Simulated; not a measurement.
## CrBr2: the effect of functional

Crystal: CrBr2.

```
Br Cr
1.0
     3.69406   -1.80631    0.00000
     3.69406    1.80631    0.00000
    -0.71702    0.00000    6.37856
Br Cr
2 1
Direct
  0.35423 0.35423 0.76677
  0.64577 0.64577 0.23323
  0.00000 0.00000 0.00000
```

The cell is a database's computed one.

The cell isn't the ideal one: volume scaled by 0.96.

Alike in all runs:

```yaml
Program: an electronic-structure code
Task: single point
Potentials_or_basis: built-in PAW
k_mesh: 8 × 8 × 4
Occupations: fermi-dirac, width 0.05 eV
Spin: collinear spin, ferromagnetic start
Starting_moments: "[0.0, 0.0, 3.0] μB"
```

Question: One run gave: gap on the mesh 0.26 eV; pressure -2.9 GPa; largest force 0.31 eV/Å. Which functional did it use?
A. PBEsol
B. LDA
C. r2SCAN

Answer: B.

```tsv
functional	cutoff	gap on the mesh (eV)	pressure (GPa)	largest force (eV/Å)
LDA	420 eV (not typed: the program's choice for these potentials)	0.26	-2.9	0.31
PBEsol	420 eV (not typed: the program's choice for these potentials)	0.40	-0.9	0.13
r2SCAN	500 eV (not typed: the program's choice for these potentials)	1.07	1.0	0.21
```

Caveats: the PAW data sets come from PBE, with cores solved anew for the run's functional, which leaves a small shift of forces and pressure; this functional lacks dispersion, which binds the layers, so the pressure and a relaxed spacing across them are unreliable (some runs); the magnetic or orbital state may not be the lowest (some runs).

A k mesh can miss the band edges.

Wall times with 3 atoms in the input: LDA single point, 12 s; PBEsol single point, 17 s; r2SCAN single point, 42 s. They ran on 2 threads of AMD EPYC 7R43 (Zen 3). Launch command: `dft run input.yaml --threads 2 --pin off --max-ram 5632MiB --backend cpu --events-out ev --progress --plain --runs-dir out`. This isn't a like-for-like benchmark. The hosts were shared, so the times are rough. The program was a development build.
